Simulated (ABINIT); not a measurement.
Write the native input for ABINIT 10.8.3 (patched build) that does the following.

| Item | Value |
| --- | --- |
| Task | band structure |
| Functional | r2SCAN |
| Potentials or basis | JTH PAW PBE v2.0 |
| Cutoff | 653 eV |
| k mesh | 9 × 9 × 4 |
| Occupations | fermi-dirac, width 0.05 eV |
| Spin | no spin polarisation |
| Fine-grid cutoff | 1251.72 eV |

Crystal: TaSeS.

```xyz
3
Lattice="3.4333 0.0000 0.0000 -1.7167 2.9733 0.0000 0.0000 0.0000 6.3999" Properties=species:S:1:pos:R:3 pbc="T T T"
Ta    0.0000    0.0000    0.0678
Se    1.7167    0.9911    4.7610
S     0.0000    1.9822    1.5712
```

The cell comes from a database or a generator and needn't be the stable form of this composition.

The input as run:

run.abi

```
# Datasets: ground state, then fixed potential
ndtset 2

# Pseudopotentials
pp_dirpath "./"
pseudos "Ta.GGA_PBE-JTH.xml, Se.GGA_PBE-JTH.xml, S.GGA_PBE-JTH.xml"

# Structure
acell 3*1.0 Angstrom
rprim
     3.4333277683     0.0000000000     0.0000000000
    -1.7166638842     2.9733490669     0.0000000000
     0.0000000000     0.0000000000     6.3999500000
ntypat 3
znucl 73 34 16
natom 3
typat 1 2 3
xcart
     0.0000000000     0.0000000000     0.0678202702
     1.7166638843     0.9911163555     4.7609740046
    -0.0000000002     1.9822327114     1.5711557252 Angstrom

# Plane-wave basis
ecut 653.073270 eV
pawecutdg 46.0

# Exchange and correlation
ixc -497498
usekden 1
pawxcdev 0

# Bands and occupations
occopt 3
tsmear 0.00183747

# SCF cycle
nstep 100

# Output
iomode 3
prtwf 0
prteig 0
prtebands 0
enunit 1
prtden1 1
prtkden1 1
prtvha1 1
prtvclmb1 1
prtpot1 1

# Dataset 1
kptopt1 1
ngkpt1 9 9 4
nshiftk1 1
shiftk1 0.0 0.0 0.0
nband1 17
tolvrs1 1.0e-7

# Dataset 2: bands along G-M-K-G-A-L-H-A
iscf2 -2
getden2 1
getkden2 1
nband2 23
nbdbuf2 4
tolwfr2 1.0e-11
kptopt2 -7
ndivsm2 6
prteig2 1
kptbounds2
     0.0000000000     0.0000000000     0.0000000000
     0.5000000000     0.0000000000     0.0000000000
     0.3333333333     0.3333333333     0.0000000000
     0.0000000000     0.0000000000     0.0000000000
     0.0000000000     0.0000000000     0.5000000000
     0.5000000000     0.0000000000     0.5000000000
     0.3333333333     0.3333333333     0.5000000000
     0.0000000000     0.0000000000     0.5000000000
```

Potentials or basis: JTH PAW PBE v2.0.

Launch:

```console
$ abinit run.abi > log 2>&1
```

It gave:

```json
{"Pressure": "-1.8 GPa", "Largest force": "0.508 eV/Å", "Band gap on the k mesh": "none (metal or under the smearing width)", "Valence electrons inside the program's atomic spheres": "Ta 10.45; Se 4.02; S 3.60"}
```

Caveat: the PAW data sets were made with another functional, which shifts forces and pressure a little; spin-orbit coupling is left out, which moves the levels of the heavy elements.

Wall time 7.3 min on 1 thread of Arm Neoverse V2, with other jobs on the host, peak memory 0.22 GiB.
